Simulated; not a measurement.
## 87Rb NMR of the central transition in RbSn2P3O12

Cell: a refined structure from the COD, its atoms then relaxed with PBE in this cell.

```
CELL_PARAMETERS angstrom
4.17000 2.40755 8.00233
-4.17000 2.40755 8.00233
0.00000 -4.81510 8.00233
ATOMIC_POSITIONS crystal
Rb 0.50000 0.50000 0.50000
Rb 0.00000 0.00000 0.00000
Sn 0.64844 0.64844 0.64844
Sn 0.35156 0.35156 0.35156
Sn 0.15591 0.15591 0.15591
Sn 0.84409 0.84409 0.84409
P 0.45922 0.03993 0.75212
P 0.75212 0.45922 0.03993
P 0.03993 0.75212 0.45922
P 0.54078 0.96007 0.24788
P 0.24788 0.54078 0.96007
P 0.96007 0.24788 0.54078
O 0.32500 0.01959 0.96458
O 0.96458 0.32500 0.01959
O 0.01959 0.96458 0.32500
O 0.67500 0.98041 0.03542
O 0.03542 0.67500 0.98041
O 0.98041 0.03542 0.67500
O 0.47593 0.88106 0.72708
O 0.72708 0.47593 0.88106
O 0.88106 0.72708 0.47593
O 0.52407 0.11894 0.27292
O 0.27292 0.52407 0.11894
O 0.11894 0.27292 0.52407
O 0.36421 0.23851 0.61569
O 0.61569 0.36421 0.23851
O 0.23851 0.61569 0.36421
O 0.63579 0.76149 0.38431
O 0.38431 0.63579 0.76149
O 0.76149 0.38431 0.63579
O 0.65598 0.02980 0.70130
O 0.70130 0.65598 0.02980
O 0.02980 0.70130 0.65598
O 0.34402 0.97020 0.29870
O 0.29870 0.34402 0.97020
O 0.97020 0.29870 0.34402
```

Sites (sets of like atoms) are named by element and the number of their first atom in this list.

Computed with an electronic-structure code: DFT, PBE, plane waves and PAW, scalar-relativistic, 420 eV cutoff, Γ-centred 4×4×4 k-points, Fermi–Dirac smearing 0.02 eV.

87Rb has I = 3/2 and Q = 133.5 mb (Pyykkö 2018); at 7.05 T its Larmor frequency is ν₀ = 98.6 MHz. Only the quadrupole interaction is simulated: positions count from each site's isotropic chemical shift, and shift anisotropy, dipolar and J coupling are left out.

Question: Simulate the second-order pattern (static powder, Gaussian broadening 20 kHz) of site Rb2 (6 O at 2.96 Å; also 6 O at 3.37 Å).

Answer: The calculation gives C_Q = -17.1 MHz and η = 0.00, so ν_Q = 8.54 MHz and the centre of gravity lies at -751 ppm (-74.0 kHz).

```tsv
offset (kHz)	height
-271.9	1
-260.8	15
-249.6	70
-238.4	100
-227.2	76
-216.0	58
-204.9	49
-193.7	43
-182.5	40
-171.3	37
-160.2	35
-149.0	33
-137.8	32
-126.6	31
-115.4	30
-104.3	30
-93.1	29
-81.9	28
-70.7	28
-59.6	28
-48.4	28
-37.2	28
-26.0	27
-14.8	27
-3.7	26
7.5	23
18.7	22
29.9	23
41.0	24
52.2	25
63.4	26
74.6	28
85.8	31
96.9	34
108.1	41
119.3	54
130.5	71
141.7	50
152.8	11
164.0	1
```

An axis of threefold or higher order runs through Rb2, so V_zz lies along it and η is zero.

Without spin–orbit coupling (the program notes it for Rb) the gradients can shift by some per cent, and by up to a factor of two, as the program warns.

The relaxation (6 steps) took 7.9 min of wall time (8 min of CPU time) and 1.4 GiB at its peak, on 1 thread of Arm Neoverse V1 (aarch64; 8 cores open to the job, memory cap 3.0 GiB, no GPU), a shared host with a load of 0.2 a core.
